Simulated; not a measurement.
# SiO2: field gradients at two levels of theory

Cell: a COD entry (perhaps calculated rather than measured), ions relaxed with PBE at fixed cell.

```cif
data_structure
_symmetry_space_group_name_H-M 'P 1'
_symmetry_Int_Tables_number 1
_cell_length_a 7.0900
_cell_length_b 7.2200
_cell_length_c 7.3000
_cell_angle_alpha 90.000
_cell_angle_beta 90.000
_cell_angle_gamma 90.000
_cell_volume 373.69
loop_
_atom_site_label
_atom_site_type_symbol
_atom_site_fract_x
_atom_site_fract_y
_atom_site_fract_z
_atom_site_occupancy
Si1 Si 0.50014 0.49964 0.46047 1
Si2 Si 0.99986 0.50036 0.96047 1
Si3 Si 0.49986 0.99964 0.03953 1
Si4 Si 0.00014 0.00036 0.53953 1
Si5 Si 0.70823 0.75035 0.74955 1
Si6 Si 0.79177 0.24965 0.24955 1
Si7 Si 0.29177 0.25035 0.75045 1
Si8 Si 0.20823 0.74965 0.25045 1
O9 O 0.57682 0.67010 0.58529 1
O10 O 0.92318 0.32990 0.08529 1
O11 O 0.42318 0.17010 0.91471 1
O12 O 0.07682 0.82990 0.41471 1
O13 O 0.16572 0.08022 0.67152 1
O14 O 0.33428 0.91978 0.17152 1
O15 O 0.83428 0.58022 0.82848 1
O16 O 0.66572 0.41978 0.32848 1
O17 O 0.07563 0.66999 0.08678 1
O18 O 0.42437 0.33001 0.58678 1
O19 O 0.92437 0.16999 0.41322 1
O20 O 0.57563 0.83001 0.91322 1
O21 O 0.66630 0.07890 0.17097 1
O22 O 0.83370 0.92110 0.67097 1
O23 O 0.33370 0.57890 0.32903 1
O24 O 0.16630 0.42110 0.82903 1
```

Sites (sets of like atoms) are named by element and the number of their first atom in this list.

First run. Level of theory: DFT, PBE, plane waves and PAW, scalar-relativistic, 420 eV cutoff, Γ-centred 3×3×3 k-points, Fermi–Dirac smearing 0.02 eV.

| site | atom | V_zz (10²¹ V/m²) | η |
| --- | --- | --- | --- |
| Si1 | 1 | 0.54 | 0.17 |
| Si5 | 5 | 0.39 | 0.89 |
| O9 | 9 | 10.05 | 0.09 |
| O13 | 13 | 10.05 | 0.12 |
| O21 | 21 | 10.04 | 0.12 |

Second run. The same atoms and settings, except that the functional is r2SCAN and the cutoff is 500 eV.

Problem. Given the first result, estimate the second.

Solution. 

```json
{"site": "Si1", "atom": "1", "V_zz": "0.53", "η": "0.19", "change of V_zz": "-0.01"}
{"site": "Si5", "atom": "5", "V_zz": "0.40", "η": "0.80", "change of V_zz": "+0.01"}
{"site": "O9", "atom": "9", "V_zz": "9.94", "η": "0.09", "change of V_zz": "-0.11"}
{"site": "O13", "atom": "13", "V_zz": "9.94", "η": "0.12", "change of V_zz": "-0.11"}
{"site": "O21", "atom": "21", "V_zz": "9.93", "η": "0.12", "change of V_zz": "-0.11"}
```

The largest change of V_zz is on O9, from 10.05 to 9.94. In per cent, |V_zz| changes by -1 on Si, -1 on O (all sites that start above 0.5).

The database positions were far from equilibrium, so the relaxed structure may not be the compound's real one.
For the second run: At this cell the principal stresses reach 5 GPa in size with r2SCAN, which can matter for small gradients.

Timing: of two timed runs behind this (inputs of 24 atoms), the shorter took 40 s of wall time and the longer 2.5 min, on one thread of Intel Xeon 6975P-C (Granite Rapids). Launch command: `dft run input.yaml --threads 1 --pin off --max-ram 3072MiB --backend cpu --events-out ev --progress --plain --runs-dir out`. The hosts were shared with other jobs. The program was a development build.
